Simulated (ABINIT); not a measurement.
The system is TaF3.

```
Ta F
1.0
     3.90120    0.00000    0.00000
     0.00000    3.90120    0.00000
     0.00000    0.00000    3.90120
Ta F
1 3
Direct
  0.00000 0.00000 0.00000
  0.00000 0.00000 0.50000
  0.00000 0.50000 0.00000
  0.50000 0.00000 0.00000
```

Base run:

| Property | Result |
| --- | --- |
| Program | ABINIT 10.8.3 (patched build) |
| Functional | PBE |
| Potentials or basis | PseudoDojo NC SR PBE v0.4.1 standard |
| Cutoff | 1143 eV |
| k mesh | 5 × 5 × 5 |
| Occupations | fermi-dirac, width 0.05 eV |
| Spin | no spin polarisation |

Its results: band gap on the k mesh none (metal or under the smearing width); pressure 24.7 GPa.

Q: After a change of settings the same cell gave: band gap on the k mesh none (metal or under the smearing width); pressure 18.5 GPa. Which change was it?
A. functional from PBE to WC; potentials or basis from PseudoDojo NC SR PBE v0.4.1 standard to PseudoDojo NC SR PBEsol v0.4.1 standard; cutoff from 1143 eV to 980 eV
B. functional from PBE to PBEsol; potentials or basis from PseudoDojo NC SR PBE v0.4.1 standard to PseudoDojo NC SR PBEsol v0.4 stringent; cutoff from 1143 eV to 1687 eV; valence electrons from 34 to 48
C. potentials or basis from PseudoDojo NC SR PBE v0.4.1 standard to PseudoDojo NC SR PBE v0.4 stringent; cutoff from 1143 eV to 1687 eV; valence electrons from 34 to 48

A: A.

Caveats: so large a pressure means that the cell lies far from this level's equilibrium, or that cutoff or potentials fall short; the potentials were made for another functional, which shifts forces and pressure (some runs).

Not every run made on this cell is shown here.

Wall-clock times with 4 atoms in the input: WC single point, 31 s; PBE single point (2 runs), 63 s to 4.3 min each; PBEsol single point, 2.8 min. They ran on one thread of various Arm Neoverse and Intel Xeon processors. Launch command: `abinit run.abi > log 2>&1`. This isn't a like-for-like benchmark. The hosts were shared with other jobs.
